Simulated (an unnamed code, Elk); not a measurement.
Core levels against volume in ZnSe

```yaml
crystal:
  lattice:
    - [0.00000, 2.83380, 2.83380]
    - [2.83380, 0.00000, 2.83380]
    - [2.83380, 2.83380, 0.00000]
  atoms:
    - { symbol: Zn, position: [0.00000, 0.00000, 0.00000] }
    - { symbol: Se, position: [0.75000, 0.75000, 0.75000] }
```

Atoms are numbered in the order listed.

Conventional cell: a = 5.668 Å, b = 5.668 Å, c = 5.668 Å, α = 90.00°, β = 90.00°, γ = 90.00°. Zn (atom 1) has 4 Se at 2.45 Å as nearest neighbours. Se (atom 2) is surrounded by 4 Zn at 2.45 Å.

The cell is COD entry 9008857, as deposited and not checked against the literature; nothing was relaxed.

Level of theory: DFT, PBE, all-electron APW+lo, Dirac cores, scalar-relativistic bands in Elk 11.2.3 with local patches.

Settings: a Γ-centred 7×7×7 k mesh, Fermi–Dirac smearing of 0.0272 eV, R·Kmax = 8 on the mean sphere radius, lmax = 10, no spin polarisation; the unnamed code's LAPW agrees with Elk's plain run of this crystal within 0.15 eV in the gap (where the two part, Elk's levels and gaps are left out).

The cell is scaled evenly. Fractional coordinates are held (clamped ions).

Sphere radii are held at Zn 2.13, Se 2.13 bohr; cores are solved by the Dirac equation on point nuclei.

Only quantities that a quadratic follows smoothly over the whole series are listed; rougher ones are left out.

```csv
ln(V/Vcell),Zn 3s below the valence top (eV),Se 3p3/2 below the valence top (eV)
-0.0619,125.373,144.895
-0.0408,125.311,144.847
-0.0305,125.282,144.824
-0.0202,125.254,144.802
-0.0101,125.228,144.781
0.0000,125.203,144.760
0.0100,125.178,144.740
0.0198,125.155,144.720
0.0392,125.113,144.684
0.0583,125.074,144.650
```

Task: Fit the series: how does the valence top move against each core level?

Result: Least-squares fits y = p0 + p1 x + p2 x² to the rows give Zn 3s below the valence top (eV): p1 = -2.47, p2 = 4.6; Se 3p3/2 below the valence top (eV): p1 = -2.03, p2 = 2.5. Were the core levels fixed on an absolute scale, p1 would be the deformation potential of the valence top; they shift too, and differently on each atom.

Task: One run, at ln(V/Vcell) = 0.0296, is withheld. Predict its row.

Result: The fits give 125.133, 144.702; the run gave 125.133, 144.702.

Wall-clock times with 2 atoms in the input: unnamed code, 39 s, on one thread of Arm Neoverse N1 (where recorded). The times give a sense of scale. The unnamed code was a development build.
